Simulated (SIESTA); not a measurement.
Runs of SIESTA 5.4.2 on MoPt. It takes space group P-6m2 (No. 187, hexagonal). Conventional cell: a = 2.821 Å, b = 2.821 Å, c = 4.527 Å, α = 90.00°, β = 90.00°, γ = 120.00°. Pt (site symmetry -6m2) is surrounded by 6 Mo at 2.79 Å and 6 Pt at 2.82 Å. Mo (site symmetry -6m2) is surrounded by 6 Pt at 2.79 Å and 6 Mo at 2.82 Å. The cell comes from a database or a generator and needn't be the stable form of this composition.

```tsv
task	level	potentials or basis	gap on the mesh (eV)	pressure (GPa)	V0 of scaled cells (Å³/atom)	B0 (GPa)
equation of state	LDA	PseudoDojo 0.4 standard (LDA files), DZP (energy shift 0.003 Ry; two zetas on semicore shells)	-	-	14.89	321
band structure	PBEsol	PseudoDojo 0.4 standard (PBEsol files), DZP (energy shift 0.003 Ry; two zetas on semicore shells)	none	-8.5	-	-
equation of state	PBEsol	PseudoDojo 0.4 standard (PBEsol files), DZP (energy shift 0.003 Ry; two zetas on semicore shells)	-	-	(a)	(b)
band structure	LDA	PseudoDojo 0.4 standard (LDA files), DZP (energy shift 0.003 Ry; two zetas on semicore shells)	none	-13.3	-	-
```

Alike in all rows: no spin polarisation; cell as given; k mesh 11 × 11 × 6; smearing fermi-dirac 0.05 eV; grid cutoff 800 Ry; energy shift 0.003 Ry.

Question: Estimate the missing entries.

Answer: (a) 15.14; (b) 304.

Caveats: short orbitals over semicore shells can move pressures by several GPa; the basis of atomic orbitals isn't converged, which shifts pressures, moduli and gaps; the cell was scaled at fixed shape and fractional positions, which overstates the stiffness of a crystal with free parameters, most of all of layers and chains (some runs).

A k mesh can miss the band edges, and the runs leave out spin-orbit coupling on Mo, Pt.

A gap of «none» marks a metal or a gap under the smearing width.

Not every run made on this cell is shown here.

Wall time of the runs with 2 atoms in the input: LDA band structure, 85 s; PBEsol band structure, 2.3 min; PBEsol equation of state, 8.9 min; LDA equation of state, 12 min. They ran on one thread of various Arm Neoverse and Intel Xeon processors. This isn't a like-for-like benchmark. The hosts were shared, so the times are rough.
